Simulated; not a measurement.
# SrMn2P2 (P-3m1): relaxation of cell and atoms with PBE

Aim: the relaxation of cell and atoms of SrMn2P2 with PBE.

Program: an electronic-structure code. These are calculated values, not measurements. Logs are shortened: lines on timing, memory, paths and dates and some standing lists are left out, and cuts for length are marked.

## 1. The structure

Symmetry: P-3m1, No. 164, trigonal system. The conventional cell has a = 3.852 Å, b = 3.852 Å, c = 7.126 Å, α = 90.00°, β = 90.00°, γ = 120.00°. Sr (site symmetry -3m) has 6 P at 3.06 Å as nearest neighbours. Mn (site symmetry 3m) has 4 P at 2.27 to 2.32 Å as nearest neighbours. Around P (site symmetry 3m) lie 4 Mn at 2.27 to 2.32 Å.

The cell is a database's computed one.

## 2. Relaxation of cell and atoms, PBE, collinear spin, ferromagnetic start

The input, input.yaml:

```yaml
crystal:
  lattice:
    - [3.8517263772, 0.0, 0.0]
    - [-1.9258631886, 3.3356928911, 0.0]
    - [0.0, 0.0, 7.125747]
  atoms:
    - { symbol: Sr, position: [0.0, 0.0, 0.0] }
    - { symbol: Mn, position: [0.3333333333, 0.6666666667, 0.612226], spin: 4.0 }
    - { symbol: Mn, position: [0.6666666667, 0.3333333333, 0.387774], spin: 4.0 }
    - { symbol: P, position: [0.3333333333, 0.6666666667, 0.294059] }
    - { symbol: P, position: [0.6666666667, 0.3333333333, 0.705941] }
hamiltonian:
  xc: pbe
  pseudopotentials: { kind: paw }
magnetization:
  spin_polarized: true
kpoints:
  mp_grid: { grid: [6, 6, 3] }
scf:
  occupations: { method: fermi_dirac, width: 0.05 }
output:
  forces: true
  stress: true
  eigenvalues: true
relax:
  f_tol: 0.01
  max_steps: 40
  cell: { stress_tol: 0.05 }
```

Potentials or basis: built-in PAW.

Run with:

```sh
dft run input.yaml --threads 2 --pin off --max-ram 5632MiB --backend cpu --events-out ev --progress --plain --runs-dir out
```

The program printed:

```text
Warning: RAYON_NUM_THREADS=2 ignored (pool sized by the plan → 2); use --threads N
Engine: dft, x86_64-unknown-linux-gnu
Pseudopotentials: kind: paw
Pseudopotential: Sr, paw, valence charge 10, recommended cutoff 420 eV (normal), Sr.paw
Pseudopotential: Mn, paw, valence charge 15, recommended cutoff 420 eV (normal), Mn.paw
Pseudopotential: P, paw, valence charge 5, recommended cutoff 420 eV (normal), P.paw
Functional definition: PBE
  parameter kappa = 0.804
  parameter beta = 0.06672455060314922
  exchange = pbe_x(kappa = kappa, mu = beta*pi^2/3)
  correlation = pbe_c(beta = beta)
Crystal: 5 atoms, lattice volume = 91.553 Å³
Basis set: ecut = 420 eV, 1811 PW (Γ), exchange–correlation on 54×54×96 points (8 copies of the dense FFT grid, shifted against one another)
Bands: 35, of which v1, the nominal top of the filled ones, is band 25 counted from 1 (24 counted from 0)
Symmetry: 12 space group operations
Space group: P-3m1 (ITA 164), of the structure as read, at distance tolerance 4.5e-5 Å
Magnetic group: BNS 164.85 (UNI 1315), of the structure as read, at distance tolerance 4.5e-5 Å
k-points: 17 of 108
Non-local potential: Sr, projectors of the file, l = 0: 3, l = 1: 2, l = 2: 2
Non-local potential: Mn, projectors of the file, l = 0: 3, l = 1: 2, l = 2: 3, l = 3: 1
Non-local potential: P, projectors of the file, l = 0: 2, l = 1: 2, l = 2: 2
PAW form: soft (Blöchl's): semilocal exchange-correlation on the pseudo side does not see the compensation charge
PAW one-centre angular grid: Sr, 110 points (default); XC on 64 Gauss nodes
PAW one-centre angular grid: Mn, 590 points (default); XC on 64 Gauss nodes
PAW one-centre angular grid: P, 110 points (default); XC on 64 Gauss nodes
Initial density: superposition of atomic densities (chi_scale 0.1, normalization cell, long waves kept (reshape's long-wave potential 0.15 eV rms))
Starting moments: Σ|m| = 8 μB on 2 of 5 sites
Initial wavefunctions: pseudopotential atomic-orbital guess
Functional: x = pbe(κ = 0.804, μ = 0.2195149727645171), c = pbe(β = 0.06672455060314922)
SCF iter   1: F=—  HF=-12856.287302 eV  |F-HF|=—  |Δ(HF+E_count)|=         —  Δρ=5.06e-2 (↑5.06e-2 ↓1.94e-2)  dr2=1.05e1  dr2_m=4.98e-1  M=6.765 μB ∫|m|=7.298 μB  β_m=0.30  ethr=3.10e-3  ⟨swp⟩=9.2  Hψ=6413  notcnv=0  defer=1
Mixer restart at iter 1: flushing history
preconditioner: auto → Kerker (q_TF=auto, 2.467 Å⁻¹)  [metal: Δε(μ)=0.023 eV  Ē_g=9.814 eV  σ=0.050 eV  W_gap=0.11  n_scr=22 (ndim 8)  ℏωp=22.0 eV  f_vac=0.000  D(μ)=5.13/eV (n_scr^D=36)]
spin=Collinear: Kerker preconditioning applied to the charge; magnetization (m = ρ↑ − ρ↓) channel mixes plain (no charge-response kernel on spin).
SCF iter   2: F=—  HF=-12854.920840 eV  |F-HF|=—  |Δ(HF+E_count)|=    1.37e0  Δρ=2.35e-2 (↑2.35e-2 ↓1.93e-2)  dr2=3.71e0  dr2_m=2.20e-1  M=6.641 μB ∫|m|=7.196 μB  β_m=0.42  ethr=3.10e-3  ⟨swp⟩=2.9  Hψ=2018  notcnv=0  defer=75
SCF iter   3: F=—  HF=-12855.220411 eV  |F-HF|=—  |Δ(HF+E_count)|=   3.00e-1  Δρ=2.30e-2 (↑1.49e-2 ↓2.30e-2)  dr2=6.84e-1  dr2_m=2.46e-1  M=6.204 μB ∫|m|=6.785 μB  β_m=0.44  ethr=3.10e-3  ⟨swp⟩=2.6  Hψ=1473  notcnv=0  defer=77
SCF iter   4: F=—  HF=-12855.891961 eV  |F-HF|=—  |Δ(HF+E_count)|=   6.72e-1  Δρ=2.22e-2 (↑1.20e-2 ↓2.22e-2)  dr2=2.55e-1  dr2_m=2.25e-1  M=5.635 μB ∫|m|=6.290 μB  β_m=0.21  ethr=1.37e-3  ⟨swp⟩=2.6  Hψ=1710  notcnv=0  defer=79
SCF iter   5: F=—  HF=-12856.612258 eV  |F-HF|=—  |Δ(HF+E_count)|=         —  Δρ=4.57e-2 (↑4.57e-2 ↓3.42e-2)  dr2=1.97e-1  dr2_m=1.32e0  M=4.304 μB ∫|m|=4.965 μB  β_m=1.00  ethr=5.09e-4  ⟨swp⟩=2.5  Hψ=1818  notcnv=0  defer=87
Mixer restart at iter 5: flushing history
SCF iter   6: F=—  HF=-12856.523068 eV  |F-HF|=—  |Δ(HF+E_count)|=   8.92e-2  Δρ=2.23e-2 (↑2.23e-2 ↓1.24e-2)  dr2=1.13e0  dr2_m=2.25e-2  M=4.484 μB ∫|m|=5.073 μB  β_m=0.84  ethr=1.00e-4  ⟨swp⟩=3.9  Hψ=2797  notcnv=0  defer=89
SCF iter   7: F=—  HF=-12856.799408 eV  |F-HF|=—  |Δ(HF+E_count)|=   2.76e-1  Δρ=3.95e-2 (↑3.95e-2 ↓6.87e-3)  dr2=1.08e0  dr2_m=2.93e-1  M=3.875 μB ∫|m|=4.477 μB  β_m=0.45  ethr=1.00e-4  ⟨swp⟩=4.7  Hψ=3454  notcnv=0  defer=75
SCF iter   8: F=—  HF=-12856.516257 eV  |F-HF|=—  |Δ(HF+E_count)|=   2.83e-1  Δρ=1.48e-2 (↑1.48e-2 ↓3.45e-3)  dr2=9.96e-2  dr2_m=5.57e-2  M=4.081 μB ∫|m|=4.672 μB  β_m=0.80  ethr=1.00e-4  ⟨swp⟩=3.3  Hψ=2827  notcnv=0  defer=84
SCF iter   9: F=—  HF=-12856.467107 eV  |F-HF|=—  |Δ(HF+E_count)|=   4.91e-2  Δρ=2.17e-3 (↑2.17e-3 ↓1.11e-3)  dr2=8.03e-3  dr2_m=2.86e-4  M=4.116 μB ∫|m|=4.691 μB  β_m=0.90  ethr=1.00e-4  ⟨swp⟩=2.5  Hψ=2307  notcnv=0  defer=84
SCF iter  10: F=—  HF=-12856.469413 eV  |F-HF|=—  |Δ(HF+E_count)|=   2.31e-3  Δρ=7.07e-4 (↑7.07e-4 ↓3.42e-4)  dr2=9.12e-4  dr2_m=3.38e-5  M=4.140 μB ∫|m|=4.714 μB  β_m=0.95  ethr=1.61e-5  ⟨swp⟩=2.0  Hψ=1720  notcnv=0  defer=84
[... 68 lines left out ...]
SCF iter   7: F=—  HF=-12856.470561 eV  |F-HF|=—  |Δ(HF+E_count)|=  2.33e-10  Δρ=5.20e-7 (↑5.20e-7 ↓4.65e-7)  dr2=9.35e-10  dr2_m=6.12e-12  M=4.039 μB ∫|m|=4.615 μB  β_m=0.83  ethr=1.00e-12  ⟨swp⟩=2.9  Hψ=2197  notcnv=0
SCF iter   8: F=—  HF=-12856.470561 eV  |F-HF|=—  |Δ(HF+E_count)|=  9.70e-10  Δρ=2.02e-7 (↑2.02e-7 ↓2.02e-7)  dr2=1.10e-10  dr2_m=1.34e-12  M=4.039 μB ∫|m|=4.615 μB  β_m=0.92  ethr=1.00e-12  ⟨swp⟩=2.5  Hψ=1999  notcnv=0
SCF iter   9: F=—  HF=-12856.470561 eV  |F-HF|=—  |Δ(HF+E_count)|=  1.07e-10  Δρ=9.24e-8 (↑8.96e-8 ↓9.24e-8)  dr2=1.70e-11  dr2_m=2.70e-13  M=4.039 μB ∫|m|=4.615 μB  β_m=0.96  ethr=1.00e-12  ⟨swp⟩=2.0  Hψ=1500  notcnv=0
SCF iter  10: F=-12856.470561 eV  HF=-12856.470561 eV  |F-HF|=5.46e-12  |Δ(HF+E_count)|=    0.00e0  Δρ=4.37e-8 (↑4.37e-8 ↓4.20e-8)  dr2=1.05e-11  dr2_m=1.51e-14  M=4.039 μB ∫|m|=4.615 μB  ethr=1.00e-12  ⟨swp⟩=4.3  Hψ=4565  notcnv=0
SCF 5 converged in 10 iterations: F = -12856.470561 eV  dr2 = 1.05e-11
relax step   5: F+E_penalty+E_count = -12856.47056146 eV  Δ(F+E_penalty+E_count) = +7.643e-5 eV  max|allowed force component| = 3.906e-4 eV/Å  Δτ_max = 0.0000 Å  P = +0.002 GPa  Ω = 90.984 Å³  stress off target by 3.59e-3 GPa  SCF on the basis re-selected at this cell (its energy is not comparable with the rows above)  (10 SCF iters)
basis re-selected at this cell: Δ(F+E_penalty+E_count) = +7.643e-5 eV, ΔP = -0.001 GPa vs the last step (what re-selecting the basis moved, of the pressure what is left beyond the Pulay correction that the steps carried, after the strain that the cell walked since its last selection, with what the two solves' SCF thresholds leave and, on support functions, any second-order correction that the steps lacked; it is no measure of the basis error at this ecutwfc). This SCF's stress stands 3.59e-3 GPa from its target on what of the cell is left free (relax.cell.stress_tol is 5.00e-2 GPa) and its largest allowed force component is 3.91e-4 eV/Å (relax.f_tol is 1.00e-2 eV/Å): within both
SCF converged after 10 iterations
Magnetization: 4.0391 μB (27.0195 up, 22.9805 down)
Absolute magnetization: 4.6160 μB (∫|ρ↑−ρ↓|, with the PAW one-centre terms)
Spin contamination: 0.1520 ħ² per cell (⟨S²⟩ above its minimum at these occupations)
Per-site moments (μB) at R_I (Å): [(-0.0008561194598403052, 1.258627603731358), (1.9408216798779752, 0.9332170743103931), (1.940821679877976, 0.9332170743103939), (-0.08533153751389864, 0.9332170743103931), (-0.08533153751389927, 0.9332170743103939)]
Free energy (F): -12856.470561 eV
Harris-Foulkes:  -12856.470561 eV  (|F-HF|=5.46e-12)
Internal energy: -12856.438177 eV  (E = F + TS)
E sigma→0 (E₀):  -12856.454369 eV
Entropy (-TS):   -0.032385 eV (-6.477 meV/atom)
Fermi energy:    11.037458 eV
--- Per-component energies (eV) ---
  E_band       = -607.297091
  E_kinetic    = 1005.059900
  E_local      = -6419.517433  (includes V_loc(G=0)·N_el)
  E_nonlocal   = 752.279053
  E_hartree    = 2644.466336
  E_xc         = -527.385838
  E_vxc        = -579.617196  (∫ρ·V_xc dr)
  E_paw        = -6434.104048  (= ΣΔE_a)
  E_vpaw       = -654.433767  (= ΣTr[D̂ρ^β])
  E_aug_tail   = -0.000014  (compensation charges beyond the density's cutoff)
  E_ewald      = -3877.236132
  E_smearing   = -0.032385  (= −TS)
  E_closure    = -0.000000  (closes the sum)
  Σ components = -12856.470561   (vs F -12856.470561, Δ=0.00e0)
--- Forces (eV/Å), atoms counted from 1 ---
  atom   1  Sr     0.00000000    -0.00000000     0.00000000
  atom   2  Mn    -0.00000000     0.00000000    -0.00011369
  atom   3  Mn    -0.00000000    -0.00000000     0.00011369
  atom   4  P     -0.00000000    -0.00000000     0.00039057
  atom   5  P      0.00000000     0.00000000    -0.00039057
  max |Σ_I F_I| component: 5.78e-18 eV/Å
--- Stress (GPa, compression-positive) ---
        0.001458       0.000000       0.000000
        0.000000       0.001458       0.000000
        0.000000       0.000000       0.003591
  P = ⅓ Tr σ = 0.0022 GPa (0.022 kbar)
--- Band table (eV; the first three rows and the last of 34) ---
  k-point 0 ↑: bands = ["-69.0598", "-69.0361", "-37.9120", "-37.9120", "-37.8494", "-37.8494", "-37.7036", "-37.6410", "-23.8905", "-6.1107", "-5.8002", "-5.8002", "-0.8335", "0.5999", "6.0832", "7.0813", "7.0813", "7.1643", "7.3758", "7.3758", "9.1667", "9.1667", "9.7268", "10.2557", "10.2557", "12.4488", "12.4593", "12.4593", "13.2954", "13.6982", "13.6982", "14.7380", "15.1777", "15.1777", "15.5118"]
  k-point 1 ↑: bands = ["-69.0598", "-69.0361", "-37.9120", "-37.9120", "-37.8494", "-37.8494", "-37.7036", "-37.6410", "-23.8905", "-6.1185", "-5.8002", "-5.8002", "-0.6029", "0.2963", "6.1971", "7.0381", "7.0381", "7.2878", "7.4217", "7.4217", "9.2166", "9.2166", "9.7300", "10.2051", "10.2051", "11.4401", "12.5888", "12.5888", "13.2118", "13.2118", "14.4468", "15.2126", "15.2126", "15.2403", "15.3811"]
  k-point 2 ↑: bands = ["-69.0584", "-69.0375", "-37.9143", "-37.9121", "-37.8562", "-37.8477", "-37.6969", "-37.6429", "-23.8797", "-6.0700", "-5.9425", "-5.8290", "-0.5544", "0.6752", "6.3232", "6.8596", "6.9346", "7.1983", "7.4303", "7.5363", "9.0845", "9.1464", "9.6023", "10.0785", "10.1459", "11.3455", "12.1193", "12.1434", "12.9103", "13.0602", "13.1039", "14.7376", "15.5242", "15.7590", "16.1674"]
  k-point 16 ↓: bands = ["-66.8097", "-66.8097", "-35.7110", "-35.7110", "-35.6359", "-35.5692", "-35.5692", "-35.5419", "-23.8428", "-6.1638", "-6.1638", "-5.9358", "0.7730", "0.7730", "6.6577", "6.6577", "7.0410", "7.4675", "8.2497", "8.2497", "9.8567", "10.3485", "10.8220", "10.8220", "11.4713", "11.9754", "11.9754", "12.6262", "12.6262", "13.6263", "14.9884", "14.9884", "16.7538", "17.1480", "17.6304"]
--- Relaxed structure (4 steps of the walk, 4 accepted, 1 SCFs on fresh bases) ---
  F+E_penalty+E_count = -12856.47056146 eV   max|allowed force component| = 3.906e-4 eV/Å   (the final SCF, on the basis selected at the relaxed cell)
  cell:  # Å, volume = 90.9837 Å³
    - [3.8386817210798982, 0.0, 4.3890852572826455e-34]
    - [-1.9193408605399491, 3.324395887498163, -6.30114919435618e-33]
    - [8.119868350429493e-34, -1.299178936068719e-32, 7.12966281683099]
  atoms:
    - { symbol: Sr, position: [2.2243556789480558e-35, 1.9486247009331738e-35, -4.118046071574423e-84] }
    - { symbol: Mn, position: [0.3333333333333333, 0.6666666666666666, 0.6114610506222604] }
    - { symbol: Mn, position: [0.6666666666666666, 0.3333333333333333, 0.3885389493777395] }
    - { symbol: P, position: [0.3333333333333333, 0.6666666666666666, 0.29414668657829257] }
    - { symbol: P, position: [0.6666666666666666, 0.3333333333333333, 0.7058533134217075] }
```

It took 17 s on 2 threads of Intel Xeon Platinum 8488C (Sapphire Rapids), shared host; peak memory 0.52 GiB.

What came out:

| Item | Value |
| --- | --- |
| Free energy | -12856.4706 eV |
| Relaxed volume | 18.20 Å³/atom |
| Relaxed cell | a = 3.839 Å, b = 3.839 Å, c = 7.130 Å, α = 90.00°, β = 90.00°, γ = 120.00° |
| Space group after relaxing (to 0.05 Å) | P-3m1 (No. 164) |
| Energy gained by relaxing | 0.2 meV/atom |
| Ionic steps | 5 |
| Pressure after relaxing | 0.0 GPa |
| Band gap on the k mesh | none (metal or under the smearing width) |
| Net moment | 4.04 μB per cell |
| Absolute moment | 4.62 μB per cell |
| Site moments | Sr -0.00; Mn +1.94; P -0.09 μB |

The path:
| step | energy change (eV) | largest force (eV/Å) | volume (Å³) |
| --- | --- | --- | --- |
| 1 | 0.0000 | 0.0429 | 91.55 |
| 2 | -0.0009 | 0.0312 | 91.20 |
| 3 | -0.0012 | 0.0035 | 91.01 |
| 4 | -0.0012 | 0.0004 | 90.98 |
| 5 | -0.0012 | 0.0004 | 90.98 |

Final structure:
```cif
data_structure
_symmetry_space_group_name_H-M 'P 1'
_symmetry_Int_Tables_number 1
_cell_length_a 3.8387
_cell_length_b 3.8387
_cell_length_c 7.1297
_cell_angle_alpha 90.000
_cell_angle_beta 90.000
_cell_angle_gamma 120.000
_cell_volume 90.98
loop_
_atom_site_label
_atom_site_type_symbol
_atom_site_fract_x
_atom_site_fract_y
_atom_site_fract_z
_atom_site_occupancy
Sr1 Sr 0.00000 0.00000 0.00000 1
Mn1 Mn 0.33333 0.66667 0.61146 1
Mn2 Mn 0.66667 0.33333 0.38854 1
P1 P 0.33333 0.66667 0.29415 1
P2 P 0.66667 0.33333 0.70585 1
```

Caveat: the plane-wave basis is chosen anew once the cell has moved, so the energies of steps on either side of that aren't comparable; only a ferromagnetic start was run, and an antiferromagnetic order may lie lower in energy.
